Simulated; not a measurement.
# WN: an axial (c/a) deformation path

This session takes WN and sets out to follow an axial (c/a) deformation at fixed volume.

Program: an electronic-structure code. Level of theory: DFT LDA, scalar-relativistic, plane waves, PAW. These are calculated values, not measurements.

1 further run of the same task is left out (set aside as unsound or not needed).

### Step 1. Starting point

The structure is hexagonal, space group P-6m2 (No. 187). Conventional cell: a = 2.890 Å, b = 2.890 Å, c = 2.830 Å, α = 90.00°, β = 90.00°, γ = 120.00°. W (site symmetry -6m2) has 6 N at 2.19 Å as nearest neighbours. N (site symmetry -6m2) has 6 W at 2.19 Å as nearest neighbours.

As a file:

```
W N
1.0
     2.89000    0.00000    0.00000
    -1.44500    2.50281    0.00000
     0.00000    0.00000    2.83000
W N
1 1
Direct
  0.33333 0.66667 0.50000
  0.00000 0.00000 0.00000
```

The structure comes from the Crystallography Open Database.

### Step 2. Quick check of gap, pressure and forces

The input, input.yaml:

```yaml
crystal:
  lattice:
    - [2.8899985204, 0.0, 0.0]
    - [-1.4449992602, 2.5028121356, 0.0]
    - [0.0, 0.0, 2.83]
  atoms:
    - { symbol: W, position: [0.3333333333, 0.6666666667, 0.5] }
    - { symbol: "N", position: [0.0, 0.0, 0.0] }
basis:
  ecutwfc: 420
kpoints:
  mp_grid: { grid: [9, 9, 6] }
hamiltonian:
  xc: lda
scf:
  occupations: { method: gaussian, width: 0.1 }
output:
  forces: true
  stress: true
  eigenvalues: true
```

What it wrote, shortened:

```text
[...]
SCF converged after 6 iterations
Free energy (F): -10504.349826 eV
[...]
E sigma→0 (E₀):  -10504.345066 eV
Entropy (-TS):   -0.009520 eV (-4.760 meV/atom)
Fermi energy:    22.506110 eV
[...]
--- Forces (eV/Å), atoms counted from 1 ---
  atom   1  W      0.00000000     0.00000000     0.00000000
  atom   2  N      0.00000000     0.00000000     0.00000000
[...]
--- Stress (GPa, compression-positive) ---
      -16.071031       0.000000      -0.000000
        0.000000     -16.071031      -0.000000
       -0.000000      -0.000000      -4.680951
  P = ⅓ Tr σ = -12.2743 GPa (-122.743 kbar)
--- Band table (eV; the first three rows and the last of 48) ---
  k-point 0: bands = ["-53.1032", "-17.2946", "-16.9188", "-16.9188", "3.1821", "16.2054", "16.2054", "16.2498", "18.1604", "23.5942", "23.9546", "23.9546", "24.2952", "24.2952"]
[...]
```

Run time: 2.1 s. Hardware: 1 thread of an Arm CPU, shared host; peak memory 0.27 GiB.

No relaxation comes first: the listed cell is the starting point.

### Step 3. Zero of the scan

Edit input.yaml of step 2 so:

```diff
@@ -11,3 +11,3 @@
 kpoints:
-  mp_grid: { grid: [9, 9, 6] }
+  mp_grid: { grid: [21, 21, 18] }
 hamiltonian:
@@ -15,3 +15,3 @@
 scf:
-  occupations: { method: gaussian, width: 0.1 }
+  occupations: { method: gaussian, width: 0.15 }
 output:
```

What it wrote, shortened:

```text
Warning: RAYON_NUM_THREADS=1 ignored (pool sized by the plan → 1); use --threads N
[...]
Pseudopotentials: kind: paw
Pseudopotential: W, paw, valence charge 14, recommended cutoff 420 eV (normal), W.paw
Pseudopotential: N, paw, valence charge 5, recommended cutoff 420 eV (normal), N.paw
Functional definition: SPW92
[...]
Crystal: 2 atoms, lattice volume = 20.470 Å³
Basis set: ecut = 420 eV, 405 PW (Γ)
Bands: 14, of which v1, the nominal top of the filled ones, is band 10 counted from 1 (9 counted from 0)
Symmetry: 12 space group operations
Space group: P-6m2 (ITA 187), of the structure as read, at distance tolerance 2.7e-5 Å
k-points: 480 of 7938 (time reversal used)
[...]
SCF iter   1: F=—  HF=-10504.399817 eV  |F-HF|=—  |Δ(HF+E_count)|=         —  Δρ=2.70e-2  dr2=1.57e-1  ethr=1.77e-3  ⟨swp⟩=5.1  Hψ=32016  notcnv=0
[...]
SCF iter   6: F=-10504.362651 eV  HF=-10504.362651 eV  |F-HF|=7.97e-9  |Δ(HF+E_count)|=   1.65e-8  Δρ=8.67e-6  dr2=1.21e-8  ethr=5.26e-10  ⟨swp⟩=7.7  Hψ=33039  notcnv=0
[...]
SCF converged after 6 iterations
Free energy (F): -10504.362651 eV
[...]
E sigma→0 (E₀):  -10504.356752 eV
Entropy (-TS):   -0.011800 eV (-5.900 meV/atom)
Fermi energy:    22.566892 eV
[...]
--- Forces (eV/Å), atoms counted from 1 ---
  atom   1  W      0.00000000     0.00000000     0.00000000
  atom   2  N      0.00000000     0.00000000     0.00000000
[...]
--- Stress (GPa, compression-positive) ---
      -16.023266       0.000000      -0.000000
        0.000000     -16.023266      -0.000000
       -0.000000      -0.000000      -5.187285
  P = ⅓ Tr σ = -12.4113 GPa (-124.113 kbar)
--- Band table (eV; the first three rows and the last of 480) ---
  k-point 0: bands = ["-53.1008", "-17.2972", "-16.9143", "-16.9143", "3.1759", "16.2019", "16.2019", "16.2485", "18.1532", "23.5910", "23.9548", "23.9548", "24.2930", "24.2930"]
[...]
```

Run time: 14 s. Hardware: 1 thread of an Arm CPU, shared host; peak memory 0.43 GiB.

Reference values: F = -10504.3627 eV; pressure -12.41 GPa; largest force 0.000 eV/Å; gap on the mesh none (metal).

### Step 4. Setting up an axial (c/a) deformation path

At fixed volume and fractional coordinates, lengths along (0.000, 0.000, 1.000) are scaled against those across it; ρ is that ratio over its starting value.

### Step 5. ρ = 0.850

Edit input.yaml of step 3 so:

```diff
@@ -2,5 +2,5 @@
   lattice:
-    - [2.8899985204, 0.0, 0.0]
-    - [-1.4449992602, 2.5028121356, 0.0]
-    - [0.0, 0.0, 2.83]
+    - [3.0508766229, 0.0, 0.0]
+    - [-1.5254383114, 2.6421366592, 0.0]
+    - [0.0, 0.0, 2.5394074303]
   atoms:
```

What it wrote, shortened:

```text
Warning: RAYON_NUM_THREADS=1 ignored (pool sized by the plan → 1); use --threads N
[...]
[... 4 set-up lines as earlier in the session ...]
[...]
Crystal: 2 atoms, lattice volume = 20.470 Å³
Basis set: ecut = 420 eV, 393 PW (Γ)
Bands: 14, of which v1, the nominal top of the filled ones, is band 10 counted from 1 (9 counted from 0)
[... 2 set-up lines as earlier in the session ...]
k-points: 480 of 7938 (time reversal used)
[...]
SCF iter   1: F=—  HF=-10503.747917 eV  |F-HF|=—  |Δ(HF+E_count)|=         —  Δρ=2.07e-2  dr2=1.06e-1  ethr=1.77e-3  ⟨swp⟩=5.1  Hψ=33210  notcnv=0
[...]
SCF iter   6: F=-10503.722191 eV  HF=-10503.722191 eV  |F-HF|=3.42e-9  |Δ(HF+E_count)|=   2.50e-8  Δρ=6.71e-6  dr2=6.15e-9  ethr=3.87e-10  ⟨swp⟩=5.1  Hψ=34003  notcnv=0
[...]
SCF converged after 6 iterations
Free energy (F): -10503.722191 eV
[...]
E sigma→0 (E₀):  -10503.716559 eV
Entropy (-TS):   -0.011265 eV (-5.633 meV/atom)
Fermi energy:    22.543622 eV
[...]
--- Forces (eV/Å), atoms counted from 1 ---
  atom   1  W      0.00000000    -0.00000000     0.00000000
  atom   2  N     -0.00000000    -0.00000000     0.00000000
[...]
--- Stress (GPa, compression-positive) ---
      -28.881882      -0.000000       0.000000
       -0.000000     -28.881882       0.000000
        0.000000       0.000000      59.138131
  P = ⅓ Tr σ = 0.4581 GPa (4.581 kbar)
--- Band table (eV; the first three rows and the last of 480) ---
  k-point 0: bands = ["-53.1237", "-17.1444", "-17.1444", "-16.7625", "3.0936", "15.0600", "15.0600", "16.0226", "19.5880", "22.6883", "24.6479", "24.6479", "25.1392", "25.1392"]
[...]
```

Run time: 14 s. Hardware: 1 thread of an Arm CPU, shared host; peak memory 0.43 GiB.

### Step 6. ρ = 1.200

Edit input.yaml of step 5 so:

```diff
@@ -2,5 +2,5 @@
   lattice:
-    - [3.0508766229, 0.0, 0.0]
-    - [-1.5254383114, 2.6421366592, 0.0]
-    - [0.0, 0.0, 2.5394074303]
+    - [2.7195927311, 0.0, 0.0]
+    - [-1.3597963656, 2.3552363931, 0.0]
+    - [0.0, 0.0, 3.1957583541]
   atoms:
```

What it wrote, shortened:

```text
Warning: RAYON_NUM_THREADS=1 ignored (pool sized by the plan → 1); use --threads N
[...]
[... 4 set-up lines as earlier in the session ...]
[...]
Crystal: 2 atoms, lattice volume = 20.470 Å³
Basis set: ecut = 420 eV, 401 PW (Γ)
Bands: 14, of which v1, the nominal top of the filled ones, is band 10 counted from 1 (9 counted from 0)
[... 2 set-up lines as earlier in the session ...]
k-points: 480 of 7938 (time reversal used)
[...]
SCF iter   1: F=—  HF=-10503.952565 eV  |F-HF|=—  |Δ(HF+E_count)|=         —  Δρ=1.73e-2  dr2=5.91e-2  ethr=1.77e-3  ⟨swp⟩=5.1  Hψ=32613  notcnv=0
[...]
SCF iter   6: F=-10503.938447 eV  HF=-10503.938447 eV  |F-HF|=6.91e-10  |Δ(HF+E_count)|=   7.07e-9  Δρ=2.90e-6  dr2=1.11e-9  ethr=2.93e-10  ⟨swp⟩=4.9  Hψ=31961  notcnv=0
[...]
SCF converged after 6 iterations
Free energy (F): -10503.938447 eV
[...]
E sigma→0 (E₀):  -10503.933102 eV
Entropy (-TS):   -0.010690 eV (-5.345 meV/atom)
Fermi energy:    21.783378 eV
[...]
--- Forces (eV/Å), atoms counted from 1 ---
  atom   1  W     -0.00000000    -0.00000000     0.00000000
  atom   2  N     -0.00000000    -0.00000000     0.00000000
[...]
--- Stress (GPa, compression-positive) ---
       10.219953       0.000000      -0.000000
       -0.000000      10.219953      -0.000000
       -0.000000      -0.000000     -60.049224
  P = ⅓ Tr σ = -13.2031 GPa (-132.031 kbar)
--- Band table (eV; the first three rows and the last of 480) ---
  k-point 0: bands = ["-53.4355", "-17.8370", "-16.9310", "-16.9310", "3.4629", "15.3226", "17.2162", "17.6739", "17.6739", "23.3422", "23.3422", "23.8269", "23.8269", "25.1338"]
[...]
```

Run time: 13 s. Hardware: 1 thread of an Arm CPU, shared host; peak memory 0.43 GiB.

### Step 7. At ρ = 0.920

Edit input.yaml of step 6 so:

```diff
@@ -2,5 +2,5 @@
   lattice:
-    - [2.7195927311, 0.0, 0.0]
-    - [-1.3597963656, 2.3552363931, 0.0]
-    - [0.0, 0.0, 3.1957583541]
+    - [2.9714494373, 0.0, 0.0]
+    - [-1.4857247187, 2.5733506988, 0.0]
+    - [0.0, 0.0, 2.6769791404]
   atoms:
```

What it wrote, shortened:

```text
[...]
SCF converged after 6 iterations
Free energy (F): -10504.160892 eV
[...]
E sigma→0 (E₀):  -10504.154887 eV
Entropy (-TS):   -0.012009 eV (-6.005 meV/atom)
Fermi energy:    22.643294 eV
[...]
--- Forces (eV/Å), atoms counted from 1 ---
  atom   1  W      0.00000000     0.00000000     0.00000000
  atom   2  N      0.00000000     0.00000000     0.00000000
[...]
--- Stress (GPa, compression-positive) ---
      -22.775092       0.000000       0.000000
        0.000000     -22.775092       0.000000
        0.000000       0.000000      23.323644
  P = ⅓ Tr σ = -7.4088 GPa (-74.088 kbar)
--- Band table (eV; the first three rows and the last of 480) ---
  k-point 0: bands = ["-53.0760", "-17.0357", "-17.0086", "-17.0086", "3.1179", "15.5830", "15.5830", "16.2709", "18.8000", "23.0662", "24.2286", "24.2286", "24.7518", "24.7518"]
[...]
```

It took 14 s on 1 thread of an Arm CPU, shared host; peak memory 0.43 GiB.

### Step 8. At ρ = 1.100

Edit input.yaml of step 7 so:

```diff
@@ -2,5 +2,5 @@
   lattice:
-    - [2.9714494373, 0.0, 0.0]
-    - [-1.4857247187, 2.5733506988, 0.0]
-    - [0.0, 0.0, 2.6769791404]
+    - [2.7996262615, 0.0, 0.0]
+    - [-1.3998131307, 2.4245474635, 0.0]
+    - [0.0, 0.0, 3.01565433]
   atoms:
```

What it wrote, shortened:

```text
Warning: RAYON_NUM_THREADS=1 ignored (pool sized by the plan → 1); use --threads N
[...]
[... 4 set-up lines as earlier in the session ...]
[...]
Crystal: 2 atoms, lattice volume = 20.470 Å³
Basis set: ecut = 420 eV, 395 PW (Γ)
Bands: 14, of which v1, the nominal top of the filled ones, is band 10 counted from 1 (9 counted from 0)
[... 2 set-up lines as earlier in the session ...]
k-points: 480 of 7938 (time reversal used)
[...]
SCF iter   1: F=—  HF=-10504.320763 eV  |F-HF|=—  |Δ(HF+E_count)|=         —  Δρ=2.31e-2  dr2=1.14e-1  ethr=1.77e-3  ⟨swp⟩=5.0  Hψ=32346  notcnv=0
[...]
SCF iter   6: F=-10504.294993 eV  HF=-10504.294993 eV  |F-HF|=5.21e-9  |Δ(HF+E_count)|=   1.03e-8  Δρ=6.68e-6  dr2=7.04e-9  ethr=4.13e-10  ⟨swp⟩=5.4  Hψ=33715  notcnv=0
[...]
SCF converged after 6 iterations
Free energy (F): -10504.294993 eV
[...]
E sigma→0 (E₀):  -10504.288920 eV
Entropy (-TS):   -0.012147 eV (-6.073 meV/atom)
Fermi energy:    22.248448 eV
[...]
--- Forces (eV/Å), atoms counted from 1 ---
  atom   1  W     -0.00000000     0.00000000     0.00000000
  atom   2  N     -0.00000000     0.00000000     0.00000000
[...]
--- Stress (GPa, compression-positive) ---
       -5.110138       0.000000       0.000000
        0.000000      -5.110138       0.000000
        0.000000       0.000000     -33.333269
  P = ⅓ Tr σ = -14.5178 GPa (-145.178 kbar)
--- Band table (eV; the first three rows and the last of 480) ---
  k-point 0: bands = ["-53.2435", "-17.5930", "-16.8980", "-16.8980", "3.3076", "15.8886", "16.9773", "16.9773", "17.6160", "23.7682", "23.7682", "23.8080", "23.8080", "24.3751"]
[...]
```

It took 15 s on 1 thread of an Arm CPU, shared host; peak memory 0.43 GiB.

### Step 9. Point ρ = 0.960

Edit input.yaml of step 8 so:

```diff
@@ -2,5 +2,5 @@
   lattice:
-    - [2.7996262615, 0.0, 0.0]
-    - [-1.3998131307, 2.4245474635, 0.0]
-    - [0.0, 0.0, 3.01565433]
+    - [2.9295924614, 0.0, 0.0]
+    - [-1.4647962307, 2.5371014943, 0.0]
+    - [0.0, 0.0, 2.7540210636]
   atoms:
```

What it wrote, shortened:

```text
[...]
SCF converged after 6 iterations
Free energy (F): -10504.295389 eV
[...]
E sigma→0 (E₀):  -10504.289808 eV
Entropy (-TS):   -0.011163 eV (-5.581 meV/atom)
Fermi energy:    22.623008 eV
[...]
--- Forces (eV/Å), atoms counted from 1 ---
  atom   1  W      0.00000000     0.00000000     0.00000000
  atom   2  N      0.00000000     0.00000000     0.00000000
[...]
--- Stress (GPa, compression-positive) ---
      -19.755763       0.000000      -0.000000
       -0.000000     -19.755763      -0.000000
       -0.000000      -0.000000       8.424682
  P = ⅓ Tr σ = -10.3623 GPa (-103.623 kbar)
--- Band table (eV; the first three rows and the last of 480) ---
  k-point 0: bands = ["-53.0757", "-17.1672", "-16.9515", "-16.9515", "3.1410", "15.8895", "15.8895", "16.2969", "18.4451", "23.3138", "24.0716", "24.0716", "24.5203", "24.5203"]
[...]
```

Run time: 14 s. Hardware: 1 thread of an Arm CPU, shared host; peak memory 0.43 GiB.

### Step 10. Point ρ = 1.050

Edit input.yaml of step 9 so:

```diff
@@ -2,5 +2,5 @@
   lattice:
-    - [2.9295924614, 0.0, 0.0]
-    - [-1.4647962307, 2.5371014943, 0.0]
-    - [0.0, 0.0, 2.7540210636]
+    - [2.8433774886, 0.0, 0.0]
+    - [-1.4216887443, 2.4624371376, 0.0]
+    - [0.0, 0.0, 2.9235641982]
   atoms:
```

What it wrote, shortened:

```text
Warning: RAYON_NUM_THREADS=1 ignored (pool sized by the plan → 1); use --threads N
[...]
[... 4 set-up lines as earlier in the session ...]
[...]
Crystal: 2 atoms, lattice volume = 20.470 Å³
Basis set: ecut = 420 eV, 405 PW (Γ)
Bands: 14, of which v1, the nominal top of the filled ones, is band 10 counted from 1 (9 counted from 0)
[... 2 set-up lines as earlier in the session ...]
k-points: 480 of 7938 (time reversal used)
[...]
SCF iter   1: F=—  HF=-10504.400155 eV  |F-HF|=—  |Δ(HF+E_count)|=         —  Δρ=2.59e-2  dr2=1.42e-1  ethr=1.77e-3  ⟨swp⟩=5.0  Hψ=32168  notcnv=0
[...]
SCF iter   6: F=-10504.367382 eV  HF=-10504.367382 eV  |F-HF|=9.12e-9  |Δ(HF+E_count)|=   1.86e-8  Δρ=8.65e-6  dr2=1.27e-8  ethr=5.26e-10  ⟨swp⟩=7.7  Hψ=33145  notcnv=0
[...]
SCF converged after 6 iterations
Free energy (F): -10504.367382 eV
[...]
E sigma→0 (E₀):  -10504.361121 eV
Entropy (-TS):   -0.012522 eV (-6.261 meV/atom)
Fermi energy:    22.446399 eV
[...]
--- Forces (eV/Å), atoms counted from 1 ---
  atom   1  W      0.00000000     0.00000000     0.00000000
  atom   2  N      0.00000000     0.00000000     0.00000000
[...]
--- Stress (GPa, compression-positive) ---
      -11.107480       0.000000       0.000000
        0.000000     -11.107480       0.000000
        0.000000       0.000000     -19.630188
  P = ⅓ Tr σ = -13.9484 GPa (-139.484 kbar)
--- Band table (eV; the first three rows and the last of 480) ---
  k-point 0: bands = ["-53.1614", "-17.4525", "-16.8947", "-16.8947", "3.2353", "16.1036", "16.5938", "16.5938", "17.8575", "23.8575", "23.8575", "23.9723", "24.0207", "24.0207"]
[...]
```

Run time: 13 s. Hardware: 1 thread of an Arm CPU, shared host; peak memory 0.43 GiB.

### Step 11. Point ρ = 0.800

Edit input.yaml of step 10 so:

```diff
@@ -2,5 +2,5 @@
   lattice:
-    - [2.8433774886, 0.0, 0.0]
-    - [-1.4216887443, 2.4624371376, 0.0]
-    - [0.0, 0.0, 2.9235641982]
+    - [3.1131565333, 0.0, 0.0]
+    - [-1.5565782666, 2.6960726438, 0.0]
+    - [0.0, 0.0, 2.4388200691]
   atoms:
```

What it wrote, shortened:

```text
[...]
SCF converged after 6 iterations
Free energy (F): -10503.155032 eV
[...]
E sigma→0 (E₀):  -10503.149245 eV
Entropy (-TS):   -0.011573 eV (-5.786 meV/atom)
Fermi energy:    22.308782 eV
[...]
--- Forces (eV/Å), atoms counted from 1 ---
  atom   1  W      0.00000000     0.00000000     0.00000000
  atom   2  N      0.00000000     0.00000000     0.00000000
[...]
--- Stress (GPa, compression-positive) ---
      -35.480990      -0.000000       0.000000
        0.000000     -35.480990       0.000000
        0.000000       0.000000      97.698837
  P = ⅓ Tr σ = 8.9123 GPa (89.123 kbar)
--- Band table (eV; the first three rows and the last of 480) ---
  k-point 0: bands = ["-53.1909", "-17.2646", "-17.2646", "-16.4968", "3.0718", "14.6921", "14.6921", "15.6824", "20.2859", "22.4269", "25.1048", "25.1048", "25.3706", "25.3706"]
[...]
```

Run time: 13 s. Hardware: 1 thread of an Arm CPU, shared host; peak memory 0.43 GiB.

### Step 12. The scan collected

The scan, with free energies counted from the undisturbed cell:

| ρ | ΔE (meV/atom) | pressure (GPa) | space group |
| --- | --- | --- | --- |
| 0.800 | 603.8 | 8.9 | P-6m2 |
| 0.850 | 320.2 | 0.5 | P-6m2 |
| 0.920 | 100.9 | -7.4 | P-6m2 |
| 0.960 | 33.6 | -10.4 | P-6m2 |
| 1.000 | 0.0 | -12.4 | P-6m2 |
| 1.050 | -2.4 | -13.9 | P-6m2 |
| 1.100 | 33.8 | -14.5 | P-6m2 |
| 1.200 | 212.1 | -13.2 | P-6m2 |

### Step 13. Outcome

| quantity | value |
| --- | --- |
| highest point | 603.8 meV/atom at ρ = 0.800 |

What this shows: The undisturbed cell is not the lowest point: the energy is 2.4 meV/atom lower at ρ = 1.050; the cell was taken as given and not relaxed at this level. No further minimum shows among the sampled points. The runs treat W without spin-orbit coupling. Spin polarisation is off in the runs that give these values; a magnetic solution could lie lower.
